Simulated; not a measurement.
**CO2: a single-point run**

The task is a single point on CO2 that gives the gradients at the nuclei.

Computed with an electronic-structure code (DFT, PBE, plane-wave PAW, default files, scalar-relativistic, unless a step's input says otherwise).

1 further run of the same task is left out (it didn't finish).

### 1 The structure to begin with

It takes space group P4_12_12 (No. 92, tetragonal). The conventional cell has a = 5.069 Å, b = 5.069 Å, c = 7.232 Å, α = 90.00°, β = 90.00°, γ = 90.00°. C (site symmetry 2) has 2 O at 1.17 Å as nearest neighbours. Around O (site symmetry 1) lie 1 C at 1.17 Å.

Structure file:

```
C O
1.0
     5.06931    0.00000    0.00000
     0.00000    5.06931    0.00000
     0.00000    0.00000    7.23203
C O
4 8
Direct
  0.98879 0.01121 0.75000
  0.01121 0.98879 0.25000
  0.51121 0.51121 0.50000
  0.48879 0.48879 0.00000
  0.67499 0.34761 0.49267
  0.32501 0.65239 0.99267
  0.84761 0.82501 0.24267
  0.15239 0.17499 0.74267
  0.65239 0.32501 0.00733
  0.34761 0.67499 0.50733
  0.82501 0.84761 0.75733
  0.17499 0.15239 0.25733
```

### 2 Input and run

input.yaml reads:

```yaml
crystal:
  lattice:
    - [5.069311, 0.0, 0.0]
    - [0.0, 5.069311, 0.0]
    - [0.0, 0.0, 7.232025]
  atoms:
    - { symbol: C, position: [0.988792, 0.011208, 0.75] }
    - { symbol: C, position: [0.011208, 0.988792, 0.25] }
    - { symbol: C, position: [0.511208, 0.511208, 0.5] }
    - { symbol: C, position: [0.488792, 0.488792, 0.0] }
    - { symbol: O, position: [0.674986, 0.347607, 0.492671] }
    - { symbol: O, position: [0.325014, 0.652393, 0.992671] }
    - { symbol: O, position: [0.847607, 0.825014, 0.242671] }
    - { symbol: O, position: [0.152393, 0.174986, 0.742671] }
    - { symbol: O, position: [0.652393, 0.325014, 0.007329] }
    - { symbol: O, position: [0.347607, 0.674986, 0.507329] }
    - { symbol: O, position: [0.825014, 0.847607, 0.757329] }
    - { symbol: O, position: [0.174986, 0.152393, 0.257329] }
kpoints:
  mp_grid: { grid: [5, 5, 4] }
scf:
  occupations: { method: fermi_dirac, width: 0.02 }
  max_iter: 100
hamiltonian:
  xc: pbe
  pseudopotentials: { kind: paw }
output:
  forces: true
  stress: true
  populations: true
  efg: { quadrupole_moments_barn: { O: -0.02558 }, contact_densities: true }
basis:
  ecutrho_ratio: 2
```

Started as:

```console
dft run input.yaml --threads 1 --pin off --max-ram 2560MiB --backend cpu --events-out ev --progress --plain --runs-dir out
```

Standard output:

```text
Warning: basis.ecutrho_ratio = 2 (ecutrho = 840 eV) is below the records' recommended 1680 eV
settings of this run that can trade accuracy for cost: basis.ecutrho_ratio < 4. Do not mix this run's numbers with those of runs without the same settings; the input reference describes each key
Warning: RAYON_NUM_THREADS=1 ignored (pool sized by the plan → 1); use --threads N
Engine: dft, aarch64-unknown-linux-gnu
Pseudopotentials: kind: paw
Pseudopotential: C, paw, valence charge 4, recommended cutoff 420 eV (normal), C.paw
Pseudopotential: O, paw, valence charge 6, recommended cutoff 420 eV (normal), O.paw
Functional definition: PBE
  parameter kappa = 0.804
  parameter beta = 0.06672455060314922
  exchange = pbe_x(kappa = kappa, mu = beta*pi^2/3)
  correlation = pbe_c(beta = beta)
Crystal: 12 atoms, lattice volume = 185.848 Å³
Basis set: ecut = 420 eV, 3605 PW (Γ), exchange–correlation on 60×60×96 points (8 copies of the dense FFT grid, shifted against one another)
Bands: 44, of which v1, the nominal top of the filled ones, is band 32 counted from 1 (31 counted from 0)
Symmetry: 8 space group operations
Space group: P41212 (ITA 92), of the structure as read, at distance tolerance 5.7e-5 Å
k-points: 18 of 100 (time reversal used)
Non-local potential: C, projectors of the file, l = 0: 2, l = 1: 2, l = 2: 1
Non-local potential: O, projectors of the file, l = 0: 2, l = 1: 2, l = 2: 1
PAW form: soft (Blöchl's): semilocal exchange-correlation on the pseudo side does not see the compensation charge
PAW one-centre angular grid: C, 110 points (default); XC on 64 Gauss nodes
PAW one-centre angular grid: O, 110 points (default); XC on 64 Gauss nodes
Initial density: superposition of atomic densities (neutral atoms: chi_scale 0, normalization atom), corrected by the library's trained network
Initial wavefunctions: pseudopotential atomic-orbital guess
Functional: x = pbe(κ = 0.804, μ = 0.2195149727645171), c = pbe(β = 0.06672455060314922)
SCF iter   1: F=—  HF=-5539.552047 eV  |F-HF|=—  |Δ(HF+E_count)|=         —  Δρ=4.16e-3  dr2=1.07e-2  ethr=1.77e-3  ⟨swp⟩=6.7  Hψ=3430  notcnv=0  defer=2
preconditioner: auto → Resta (q_TF=auto, 2.284 Å⁻¹)  ε∞=2.9  [insulator: Δε(μ)=6.442 eV  Ē_g=15.776 eV  σ=0.020 eV  W_gap=1.00  n_scr=36 (ndim 8)  ℏωp=21.8 eV  f_vac=0.217  D(μ)=0.00/eV (n_scr^D=0)  ε∞_Penn≈2.9]
SCF iter   2: F=—  HF=-5539.557847 eV  |F-HF|=—  |Δ(HF+E_count)|=   5.80e-3  Δρ=1.91e-3  dr2=2.50e-3  ethr=1.67e-5  ⟨swp⟩=2.1  Hψ=1542  notcnv=0  defer=73
SCF iter   3: F=—  HF=-5539.560013 eV  |F-HF|=—  |Δ(HF+E_count)|=   2.17e-3  Δρ=7.76e-4  dr2=6.28e-4  ethr=3.90e-6  ⟨swp⟩=2.6  Hψ=1284  notcnv=0  defer=73
SCF iter   4: F=—  HF=-5539.560465 eV  |F-HF|=—  |Δ(HF+E_count)|=   4.52e-4  Δρ=1.16e-4  dr2=3.77e-5  ethr=9.81e-7  ⟨swp⟩=2.5  Hψ=1331  notcnv=0  defer=73
SCF iter   5: F=—  HF=-5539.560964 eV  |F-HF|=—  |Δ(HF+E_count)|=   4.99e-4  Δρ=4.36e-5  dr2=2.64e-6  ethr=5.89e-8  ⟨swp⟩=2.0  Hψ=1278  notcnv=0  defer=73
SCF iter   6: F=—  HF=-5539.560965 eV  |F-HF|=—  |Δ(HF+E_count)|=   4.61e-7  Δρ=1.34e-5  dr2=1.75e-7  ethr=4.13e-9  ⟨swp⟩=2.1  Hψ=1297  notcnv=0  defer=73
SCF iter   7: F=-5539.560965 eV  HF=-5539.560965 eV  |F-HF|=3.84e-9  |Δ(HF+E_count)|=   1.08e-7  Δρ=1.55e-6  dr2=5.86e-9  ethr=1.56e-10  ⟨swp⟩=8.8  Hψ=3039  notcnv=0
SCF 1 converged in 7 iterations: F = -5539.560965 eV  dr2 = 5.86e-9
SCF converged after 7 iterations
Free energy (F): -5539.560965 eV
Harris-Foulkes:  -5539.560965 eV  (|F-HF|=3.84e-9)
Internal energy: -5539.560965 eV  (E = F + TS)
E sigma→0 (E₀):  -5539.560965 eV
Fermi energy:    0.901461 eV
--- Per-component energies (eV) ---
  E_band       = -613.124809
  E_kinetic    = 1737.885031
  E_local      = -4903.789695  (includes V_loc(G=0)·N_el)
  E_nonlocal   = 499.396525
  E_hartree    = 1667.393570
  E_xc         = -765.299822
  E_vxc        = -967.171083  (∫ρ·V_xc dr)
  E_paw        = -1662.861624  (= ΣΔE_a)
  E_vpaw       = -314.382622  (= ΣTr[D̂ρ^β])
  E_aug_tail   = 0.153715  (compensation charges beyond the density's cutoff)
  E_ewald      = -2112.438666
  E_smearing   = -0.000000  (= −TS)
  E_closure    = 0.000000  (closes the sum)
  Σ components = -5539.560965   (vs F -5539.560965, Δ=0.00e0)
--- Forces (eV/Å), atoms counted from 1 ---
  atom   1  C      0.01321695    -0.01321695    -0.00000000
  atom   2  C     -0.01321695     0.01321695     0.00000000
  atom   3  C     -0.01321695    -0.01321695     0.00000000
  atom   4  C      0.01321695     0.01321695    -0.00000000
  atom   5  O     -0.45376073     0.43024419     0.03931959
  atom   6  O      0.45376073    -0.43024419     0.03931959
  atom   7  O      0.43024419     0.45376073     0.03931959
  atom   8  O     -0.43024419    -0.45376073     0.03931959
  atom   9  O     -0.43024419     0.45376073    -0.03931959
  atom  10  O      0.43024419    -0.45376073    -0.03931959
  atom  11  O      0.45376073     0.43024419    -0.03931959
  atom  12  O     -0.45376073    -0.43024419    -0.03931959
  max |Σ_I F_I| component: 5.55e-17 eV/Å
--- Stress (GPa, compression-positive) ---
       -0.790199       0.000000      -0.000000
        0.000000      -0.790199      -0.000000
       -0.000000      -0.000000       2.377318
  P = ⅓ Tr σ = 0.2656 GPa (2.656 kbar)
--- PAW observables at the nuclei: V_zz in 10²¹ V/m², potentials from the cell's mean, atoms counted from 1 ---
  atom   1  C  V_zz =    -2.851530   η = 0.0391   by run symmetry: allowed
            electrostatic potential = -404.147516 V   contact ρ = 869.050270 e/Å³
  atom   2  C  V_zz =    -2.851530   η = 0.0391   by run symmetry: allowed
            electrostatic potential = -404.147516 V   contact ρ = 869.050270 e/Å³
  atom   3  C  V_zz =    -2.851530   η = 0.0391   by run symmetry: allowed
            electrostatic potential = -404.147516 V   contact ρ = 869.050270 e/Å³
  atom   4  C  V_zz =    -2.851530   η = 0.0391   by run symmetry: allowed
            electrostatic potential = -404.147516 V   contact ρ = 869.050270 e/Å³
  atom   5  O  V_zz =    +7.353178   η = 0.0781   by run symmetry: allowed   C_q = -4.5481 MHz
            electrostatic potential = -613.410524 V   contact ρ = 2159.460005 e/Å³
  atom   6  O  V_zz =    +7.353178   η = 0.0781   by run symmetry: allowed   C_q = -4.5481 MHz
            electrostatic potential = -613.410524 V   contact ρ = 2159.460005 e/Å³
  atom   7  O  V_zz =    +7.353178   η = 0.0781   by run symmetry: allowed   C_q = -4.5481 MHz
            electrostatic potential = -613.410524 V   contact ρ = 2159.460005 e/Å³
  atom   8  O  V_zz =    +7.353178   η = 0.0781   by run symmetry: allowed   C_q = -4.5481 MHz
            electrostatic potential = -613.410524 V   contact ρ = 2159.460005 e/Å³
  atom   9  O  V_zz =    +7.353178   η = 0.0781   by run symmetry: allowed   C_q = -4.5481 MHz
            electrostatic potential = -613.410524 V   contact ρ = 2159.460005 e/Å³
  atom  10  O  V_zz =    +7.353178   η = 0.0781   by run symmetry: allowed   C_q = -4.5481 MHz
            electrostatic potential = -613.410524 V   contact ρ = 2159.460005 e/Å³
  atom  11  O  V_zz =    +7.353178   η = 0.0781   by run symmetry: allowed   C_q = -4.5481 MHz
            electrostatic potential = -613.410524 V   contact ρ = 2159.460005 e/Å³
  atom  12  O  V_zz =    +7.353178   η = 0.0781   by run symmetry: allowed   C_q = -4.5481 MHz
            electrostatic potential = -613.410524 V   contact ρ = 2159.460005 e/Å³
--- Band table (eV; the first three rows and the last of 18) ---
  k-point 0: bands = ["-22.8510", "-22.6940", "-22.6940", "-22.6120", "-21.7322", "-21.7322", "-21.7145", "-21.7103", "-7.9237", "-7.7937", "-7.7937", "-7.5362", "-6.8810", "-6.8810", "-6.4605", "-6.4433", "-6.4350", "-6.4350", "-6.3155", "-6.1855", "-6.1847", "-5.7788", "-5.7788", "-5.7775", "-3.3810", "-2.9310", "-2.9026", "-2.8362", "-2.8362", "-2.5635", "-2.5635", "-2.3280", "4.1190", "5.3258", "5.3258", "5.7097", "5.8055", "5.8055", "5.9315", "5.9393", "6.4726", "7.4157", "7.4157", "8.4100"]
  k-point 1: bands = ["-22.8366", "-22.7457", "-22.6535", "-22.6155", "-21.7301", "-21.7285", "-21.7173", "-21.7134", "-7.9142", "-7.8530", "-7.7082", "-7.5575", "-6.8424", "-6.8391", "-6.5714", "-6.5610", "-6.4863", "-6.3630", "-6.2893", "-6.0727", "-6.0708", "-5.8657", "-5.8149", "-5.8143", "-3.3385", "-3.0385", "-2.8837", "-2.8557", "-2.6860", "-2.6176", "-2.5717", "-2.3616", "4.3873", "5.2802", "5.5297", "5.6362", "5.8208", "5.8357", "5.9084", "5.9205", "6.2582", "6.2803", "8.5497", "8.7881"]
  k-point 2: bands = ["-22.7978", "-22.7978", "-22.6280", "-22.6280", "-21.7238", "-21.7238", "-21.7208", "-21.7208", "-7.8898", "-7.8898", "-7.6193", "-7.6193", "-6.7308", "-6.7308", "-6.7240", "-6.7240", "-6.4455", "-6.4455", "-6.0770", "-6.0770", "-5.9183", "-5.9183", "-5.9160", "-5.9160", "-3.2175", "-3.2175", "-2.7678", "-2.7678", "-2.7391", "-2.7391", "-2.4572", "-2.4572", "5.0693", "5.0693", "5.5315", "5.5315", "5.8144", "5.8144", "5.8755", "5.8755", "5.9482", "5.9482", "9.2918", "9.2918"]
  k-point 17: bands = ["-22.7148", "-22.7148", "-22.6974", "-22.6974", "-21.7331", "-21.7331", "-21.7267", "-21.7267", "-7.7590", "-7.7590", "-7.7468", "-7.7468", "-6.8690", "-6.8690", "-6.8584", "-6.8584", "-6.2937", "-6.2937", "-6.1533", "-6.1533", "-5.9605", "-5.9605", "-5.9426", "-5.9426", "-2.7829", "-2.7829", "-2.7573", "-2.7573", "-2.6393", "-2.6393", "-2.5576", "-2.5576", "5.4710", "5.4710", "5.5393", "5.5393", "5.8223", "5.8223", "5.8782", "5.8782", "7.1954", "7.1954", "7.6827", "7.6827"]
--- Löwdin populations: 12 sites ---
  site symbol       q [e]
     0      C      3.2335
     1      C      3.2335
     2      C      3.2335
     3      C      3.2335
     4      O      6.2701
     5      O      6.2701
     6      O      6.2701
     7      O      6.2701
     8      O      6.2701
     9      O      6.2701
    10      O      6.2701
    11      O      6.2701
  spilling = 0.014139 (of n_electrons = 64.000000)
settings of this run that can trade accuracy for cost: basis.ecutrho_ratio < 4. Do not mix this run's numbers with those of runs without the same settings; the input reference describes each key
```

It took 16 s on 1 thread of Arm Neoverse V1, shared host; peak memory 0.37 GiB.

### 3 Can this be trusted?

The program finished normally, with warnings (cutoff below recommended). Its log warns: «basis.ecutrho_ratio = 2 (ecutrho = 840 eV) is below the records' recommended 1680 eV»

The suspect setting: basis.ecutrho_ratio is 2. The grid or cutoff for the density and potential is too coarse for the wavefunction basis: a density holds Fourier components up to twice the waves' wavevector.

Run again and compare: delete basis.ecutrho_ratio (the default then holds).

### 4 A check with that setting changed

Besides the cure, the input differs in scf.max_iter, output requests.

input.yaml: that of step 2 with these lines changed.

```diff
@@ -22,3 +22,2 @@
   occupations: { method: fermi_dirac, width: 0.02 }
-  max_iter: 100
 hamiltonian:
@@ -31,3 +30,5 @@
   efg: { quadrupole_moments_barn: { O: -0.02558 }, contact_densities: true }
-basis:
-  ecutrho_ratio: 2
+  write_density: true
+  write_potential: true
+  elf: true
+  volumetric_format: npy
```

Started as:

```console
dft run input.yaml --threads 1 --pin off --max-ram 2560MiB --backend cpu --events-out ev --progress --plain --runs-dir out
```

The main lines of its log:

```text
[...]
Basis set: ecut = 420 eV, 3605 PW (Γ), exchange–correlation on 72×72×100 points (8 copies of the dense FFT grid, shifted against one another)
[...]
k-points: 18 of 100 (time reversal used)
[...]
SCF iter   1: F=—  HF=-5539.467510 eV  |F-HF|=—  |Δ(HF+E_count)|=         —  Δρ=4.24e-3  dr2=1.12e-2  ethr=1.77e-3  ⟨swp⟩=7.1  Hψ=3418  notcnv=0  defer=2
preconditioner: auto → Resta (q_TF=auto, 2.284 Å⁻¹)  ε∞=2.9  [insulator: Δε(μ)=6.444 eV  Ē_g=15.778 eV  σ=0.020 eV  W_gap=1.00  n_scr=36 (ndim 8)  ℏωp=21.8 eV  f_vac=0.218  D(μ)=0.00/eV (n_scr^D=0)  ε∞_Penn≈2.9]
SCF iter   2: F=—  HF=-5539.473168 eV  |F-HF|=—  |Δ(HF+E_count)|=   5.66e-3  Δρ=1.94e-3  dr2=2.52e-3  ethr=1.75e-5  ⟨swp⟩=2.1  Hψ=1565  notcnv=0  defer=73
[...]
SCF iter   6: F=—  HF=-5539.475813 eV  |F-HF|=—  |Δ(HF+E_count)|=   1.16e-6  Δρ=1.10e-5  dr2=1.01e-7  ethr=3.49e-9  ⟨swp⟩=2.7  Hψ=1312  notcnv=0  defer=73
SCF iter   7: F=-5539.475813 eV  HF=-5539.475813 eV  |F-HF|=4.52e-9  |Δ(HF+E_count)|=   1.20e-7  Δρ=1.03e-6  dr2=1.67e-9  ethr=1.56e-10  ⟨swp⟩=12.8  Hψ=5290  notcnv=0
[...]
SCF converged after 7 iterations
Free energy (F): -5539.475813 eV
[...]
E sigma→0 (E₀):  -5539.475813 eV
Fermi energy:    0.906940 eV
[...]
  P = ⅓ Tr σ = -0.4524 GPa (-4.524 kbar)
[...]
```

It took 20 s on 1 thread of Arm Neoverse V1, shared host; peak memory 0.4 GiB.

Like atoms gathered into sites:

| site | atoms | first shell | V_zz (10²¹ V/m²) | η | C_Q (MHz) |
| --- | --- | --- | --- | --- | --- |
| C | 1, 2, 3, 4 | 2 O at 1.17 Å, angle 180° | -2.86 | 0.04 | – |
| O | 5, 6, 7, 8, … | 1 C at 1.17 Å | 7.49 | 0.08 | -4.63 (¹⁷O) |

Conventions: |V_zz| ≥ |V_yy| ≥ |V_xx|, η = (V_xx − V_yy)/V_zz, C_Q = eQV_zz/h. Quadrupole moments are those of Pyykkö's year-2017 table. A dash under C_Q marks elements without a common quadrupolar isotope.

```csv
run,ending,energy change,pressure (GPa),gap (eV),force (eV/Å),cycles,time
first try,converged,-7.1 meV/atom,0.3,6.45,0.63,7,16 s
second try,converged,0,-0.5,6.46,0.63,7,20 s
```

### 5 What came out

```
                           quantity                    value
                          first try  converged, 7 SCF cycles
                 fault in the input  density grid too coarse
                         second try  converged, 7 SCF cycles
energy (zero set by the potentials)            -5539.4758 eV
                           pressure                -0.45 GPa
                    gap on the mesh                  6.46 eV
                      largest force               0.627 eV/Å
               largest V_zz in size    7.49 × 10²¹ V/m² at O
```

In words: Both runs converge, but the first lies -7.1 meV/atom from the second; on mending, the pressure goes from 0.3 to -0.5 GPa. The second, on usual settings, is the one to trust of the two, though its own convergence isn't tested here. The largest force in the second run is 0.627 eV/Å, so the atoms are not at their relaxed places.

The gaps are Kohn-Sham values of a semilocal functional, not quasiparticle or optical gaps. Such gaps usually fall short of the measured ones.
